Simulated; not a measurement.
Crystal: MoPt.

```
Pt Mo
1.0
     2.82147    0.00000    0.00000
    -1.41074    2.44347    0.00000
     0.00000    0.00000    4.52709
Pt Mo
1 1
Direct
  0.33333 0.66667 0.50000
  0.66667 0.33333 0.00000
```

The cell comes from a database or a generator and needn't be the stable form of this composition.

Base run:

| Quantity | Value |
| --- | --- |
| Program | unnamed code |
| Functional | LDA |
| Potentials or basis | all-electron LAPW, scalar-relativistic |
| Cutoff | 259 eV (chosen from the basis error) |
| Basis error allowed | 0.001 eV/atom |
| k mesh | 11 × 11 × 6 |
| Occupations | fermi-dirac, width 0.05 eV |
| Spin | no spin polarisation |

Its results: pressure -15.7 GPa.

Problem. The run is repeated on the same cell with these changes: functional from LDA to PBEsol. What comes out?

Solution. Pressure -10.9 GPa.

PBEsol binds less tightly than LDA, so the same cell stands under more pressure.

Wall times with 2 atoms in the input: PBEsol band structure, 64 s; LDA band structure, 64 s. They ran on one thread of Arm Neoverse V1. Each time covers all that its run computed. The hosts were shared, so the times are rough. The program was a development build.
